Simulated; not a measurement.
# Property card for NbRh3

These are results of DFT PBE, scalar-relativistic, plane waves, PAW, not measurements.

Plane waves to 420 eV, a k mesh through Γ of 12×12×12 on the computed 4-atom cell and Gaussian smearing (0.10 eV); no spin polarisation.

The structure is relaxed at this level of theory with its symmetry kept. Whether it is the stable form of this composition wasn't checked.

```
CELL_PARAMETERS angstrom
3.89161 0.00000 0.00000
0.00000 3.89161 0.00000
0.00000 0.00000 3.89161
ATOMIC_POSITIONS crystal
Nb 0.00000 0.00000 0.00000
Rh 0.00000 0.50000 0.50000
Rh 0.50000 0.00000 0.50000
Rh 0.50000 0.50000 0.00000
```

| Property | Result |
| --- | --- |
| Space group | Pm-3m (No. 221) |
| Volume per atom | 14.73 Å³ |
| Formation energy from the elements' standard states (uncorrected) | -0.535 eV/atom |
| Kohn–Sham band gap | none (metal) |
| Density of states at the Fermi level | 2.22 states/eV per cell |
| Löwdin character within 0.5 eV of the Fermi level | Rh 4d 81 %, Nb 4d 11 % |
| Bader charges (e) | Nb (1 in the cell) 1.40, Rh (3 in the cell) -0.47 |

Cost: 1 run of about 0.44 core-minutes, on Intel Xeon 6975P-C (Granite Rapids) (shared hosts).